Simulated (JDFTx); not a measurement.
The system is InP.

```xyz
4
Lattice="4.1681 0.0000 0.0000 -2.0841 3.6097 0.0000 0.0000 0.0000 6.8400" Properties=species:S:1:pos:R:3 pbc="T T T"
In    0.0000    2.4065    0.0013
In    2.0841    1.2032    3.4213
P     0.0000    2.4065    2.5637
P     2.0841    1.2032    5.9837
```

Measurements of this composition are mostly on another form, of space group No. 216.

| Quantity | Value |
| --- | --- |
| Program | JDFTx 1.7.0 (patched build) |
| Task | relaxation of cell and atoms |
| Functional | RPBE |
| Potentials or basis | PseudoDojo-SR-PBE-0.5-standard |
| Cutoff | 952 eV |
| Density cutoff | 7619 eV |
| k mesh | 6 × 6 × 3 |
| Occupations | fermi-dirac, width 0.05 eV |
| Spin | no spin polarisation |

At the start: pressure 3.4 GPa; volume 25.73 Å³/atom.

Task: Where does the relaxation end?

Result: Over 6 steps the energy falls by 14.1 meV/atom and the volume is 27.14 Å³/atom (+5.5 %); space group P6_3mc (No. 186, to 0.05 Å).

Step by step:
| step | energy change (eV) | largest force (eV/Å) | pressure (GPa) | volume (Å³) |
| --- | --- | --- | --- | --- |
| 1 | 0.0000 | 0.0028 | 3.36 | 102.91 |
| 2 | -0.0178 | 0.0008 | 2.73 | 103.85 |
| 3 | -0.0561 | 0.0083 | 0.20 | 108.17 |
| 4 | -0.0564 | 0.0109 | 0.01 | 108.54 |
| 5 | -0.0564 | 0.0084 | -0.02 | 108.60 |
| 6 | -0.0564 | 0.0023 | -0.01 | 108.58 |

Final structure:
```
In P
1.0
     4.24421    0.00000    0.00000
    -2.12210    3.67559    0.00000
     0.00000    0.00000    6.96006
In P
2 2
Direct
  0.33333 0.66667 0.00008
  0.66667 0.33333 0.50008
  0.33333 0.66667 0.37492
  0.66667 0.33333 0.87492
```

Caveat: the potentials were made for another functional, which shifts forces and pressure.

Time and hardware: the RPBE cell relaxation behind this (4 atoms in its input) needed 11 min of wall time on one thread of Arm Neoverse V1. The command was `jdftx -c 1 -i InP.in -o InP.out`. The host was shared with other jobs, which can slow a run.
